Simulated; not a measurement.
ZrSnTe: the effect of functional

ZrSnTe:

```
Te Sn Zr
1.0
     4.09708    0.00000    0.00000
     0.00000    4.09708    0.00000
     0.00000    0.00000    8.78584
Te Sn Zr
2 2 2
Direct
  0.00000 0.50000 0.38059
  0.50000 0.00000 0.61941
  0.50000 0.50000 0.00000
  0.00000 0.00000 0.00000
  0.00000 0.50000 0.73643
  0.50000 0.00000 0.26357
```

The cell comes from a database or a generator and needn't be the stable form of this composition.

Alike in all runs:

* Program: an electronic-structure code
* Task: band structure
* Potentials or basis: all-electron LAPW, scalar-relativistic
* Cutoff: 218 eV (chosen from the basis error)
* Basis error allowed: 0.002 eV/atom
* k mesh: 7 × 7 × 3
* Occupations: fermi-dirac, width 0.05 eV
* Spin: no spin polarisation

```csv
functional,pressure (GPa),largest force (eV/Å)
PBEsol,?,?
LDA,-5.2,0.03
r2SCAN,-0.1,0.03
```

**Question.** What does the run with functional PBEsol give?

**Answer.** Pressure -3.2 GPa; largest force 0.05 eV/Å.

Wall time of the runs with 6 atoms in the input: PBEsol band structure, 25 s; LDA band structure, 27 s; r2SCAN band structure, 29 s. They ran on 4 threads of Arm Neoverse V2. This isn't a like-for-like benchmark. The hosts were shared with other jobs. The program was a development build.
